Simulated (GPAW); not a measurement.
Runs of GPAW 26.7.0 on SiTe2. It takes space group P-3m1 (No. 164, trigonal). The conventional cell has a = 3.800 Å, b = 3.800 Å, c = 7.079 Å, α = 90.00°, β = 90.00°, γ = 120.00°. Te (site symmetry 3m) is surrounded by 3 Si at 2.72 Å. Si (site symmetry -3m) is surrounded by 6 Te at 2.72 Å. The cell comes from a database or a generator and needn't be the stable form of this composition.

| task | level | potentials or basis | k mesh | smearing | gap on the mesh (eV) | pressure (GPa) | V0 of scaled cells (Å³/atom) | B0 (GPa) | largest force (eV/Å) |
| --- | --- | --- | --- | --- | --- | --- | --- | --- | --- |
| single point | PBEsol | PAW data sets generated in the run's folder for this functional, pw | 8 × 8 × 4 | gaussian 0.02 eV | none | -1.7 | - | - | 0.06 |
| equation of state | LDA | the program's PAW data sets (release 1.2.1) made for this functional, pw | 7 × 7 × 3 | fermi-dirac 0.05 eV | - | - | (a) | 61 | - |
| equation of state | PBEsol | PAW data sets generated in the run's folder for this functional, pw | 7 × 7 × 3 | fermi-dirac 0.05 eV | - | - | 28.58 | 59 | - |
| equation of state | PBEsol | PAW data sets generated in the run's folder for this functional, pw | 8 × 8 × 4 | fermi-dirac 0.05 eV | - | - | (b) | 59 | - |
| single point | PBEsol | PAW data sets generated in the run's folder for this functional, pw | 8 × 8 × 4 | fermi-dirac 0.05 eV | none | -1.7 | - | - | 0.06 |
| single point | LDA | the program's PAW data sets (release 1.2.1) made for this functional, pw | 8 × 8 × 4 | gaussian 0.05 eV | none | -2.8 | - | - | 0.02 |

Alike in all rows: no spin polarisation; cell as given; cutoff (eV) 600.

Task: Estimate the missing entries.

Result: (a) 28.04; (b) 28.60.

Caveats: this functional lacks dispersion, which binds the layers, so the pressure and a relaxed spacing across them are unreliable (some runs); the cell was scaled at fixed shape and fractional positions, which overstates the stiffness of a crystal with free parameters, most of all of layers and chains (some runs).

A k mesh can miss the band edges, and the runs leave out spin-orbit coupling on Te.

A gap of «none» marks a metal or a gap under the smearing width.

Not every run made on this cell is shown here.

Wall times with 3 atoms in the input: LDA single point, 21 s; PBEsol single point (2 runs), 23 to 26 s each; LDA equation of state, 97 s; PBEsol equation of state (2 runs), 2.6 to 2.8 min each. They ran on one thread of various Arm Neoverse and Intel Xeon processors. The times give a sense of scale, and aren't a controlled comparison. The hosts were shared with other jobs, which can slow a run.
